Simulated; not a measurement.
## How Be5Au stores the work of compression

Theory: DFT PBEsol, scalar-relativistic, plane waves, PAW. Run with 420 eV cutoff, 10×10×10 k-mesh, Gaussian smearing of 0.10 eV, no spin polarisation.

Starting point, cell and atoms relaxed:

```yaml
crystal:
  lattice:
    - [0.00000, 3.03608, 3.03608]
    - [3.03608, 0.00000, 3.03608]
    - [3.03608, 3.03608, 0.00000]
  atoms:
    - { symbol: Be, position: [0.37525, 0.87425, 0.37525] }
    - { symbol: Be, position: [0.37525, 0.37525, 0.87425] }
    - { symbol: Be, position: [0.37525, 0.37525, 0.37525] }
    - { symbol: Be, position: [0.87425, 0.37525, 0.37525] }
    - { symbol: Be, position: [0.75000, 0.75000, 0.75000] }
    - { symbol: Au, position: [0.00000, 0.00000, 0.00000] }
```

Cell and atoms were relaxed at each target pressure within the start's symmetry (F-43m), at zero temperature; other phases can be more stable under pressure. H = E + PV with P the target; E is the free energy at the smearing used, whose derivative the pressure is, per atom and counted from zero pressure. The mesh named is that at zero pressure; some other pressures ran on another.

Spin–orbit coupling is left out, which can shift energies with elements as heavy as these.

| P (GPa) | V (Å³/atom) | E − E0 (meV) | H − H0 (meV) |
| --- | --- | --- | --- |
| 0 | 9.329 | 0.0 | 0.0 |
| 2 | 9.205 | 0.8 | 115.7 |
| 5 | 9.030 | 4.6 | 286.4 |
| 10 | 8.777 | 16.4 | 564.2 |
| 20 | 8.353 | 55.7 | 1098.3 |
| 40 | 7.719 | 171.0 | 2098.1 |

Task: Thermodynamics gives dH/dP = V along a relaxed path. Integrate V over P by the trapezoid rule and compare with the computed enthalpies.

Result: With 1 eV/Å³ = 160.22 GPa, each step adds the mean volume times ΔP / 160.22:
```tsv
P (GPa)	∫V dP (meV)	H − H0 (meV)	difference (meV)
2	115.7	115.7	0.0
5	286.4	286.4	0.0
10	564.3	564.2	0.0
20	1098.8	1098.3	0.5
40	2101.9	2098.1	3.8
```

V(P) curves upward, so the trapezoid rule runs high; integrating a smooth curve through the same points (P as a polynomial of degree 4 in ln V) puts that excess at about 3.0 meV at 40 GPa, against the 3.8 meV found.

Task: At 40 GPa, how much of the enthalpy change is stored energy and how much is the PV term?

Result: E rises by 171 meV/atom and PV is 40 × 7.719 / 160.22 = 1927 meV/atom, so PV makes 92 % of ΔH. So between rival structures at high pressure a small difference in volume can outweigh the difference in energy: 1 % of this volume is worth 19.3 meV/atom at this pressure.

Task: What bulk modulus do the lowest pressures give?

Result: From the pressures that the runs reached, -2.00 GPa (9.462 Å³) and 2.00 GPa (9.205 Å³), B = −ΔP/Δln V = 4.00 / 0.0275 = 146 GPa, a mean over that range.

Run times: 7 of the runs behind this (inputs of 6 atoms) took 11 to 27 s of wall time each (median 20 s), on one thread of Arm Neoverse V1 or Arm Neoverse V2. For example: PBEsol cell relaxation, 20 s. Launch command: `dft run input.yaml --threads 1 --pin off --max-ram 2560MiB --backend cpu --events-out ev --progress --plain --runs-dir out`. The hosts were shared, so the times are rough. The program was a development build.
